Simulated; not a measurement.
Runs of the program on Ru. It takes space group P6_3/mmc (No. 194, hexagonal). Conventional cell: a = 2.706 Å, b = 2.706 Å, c = 4.282 Å, α = 90.00°, β = 90.00°, γ = 120.00°. Ru (site symmetry -6m2) is surrounded by 12 Ru at 2.65 to 2.71 Å.

```tsv
level	cutoff (eV)	pressure (GPa)
LDA	280	-12.1
r2SCAN	281	-1.9
PBEsol	281	(a)
PBE	281	4.5
```

Alike in all rows: task band structure; potentials or basis all-electron LAPW, scalar-relativistic; no spin polarisation; cell as given; k mesh 11 × 11 × 6; smearing fermi-dirac 0.05 eV; basis error allowed 0.001 eV/atom.

Problem. Estimate the missing entries.

Solution. (a) -6.2.

Timing: 4 timed runs behind this (inputs of 2 atoms) took 25 to 29 s of wall time each, on one thread of Arm Neoverse V1. The hosts were shared, and the program was a development build.
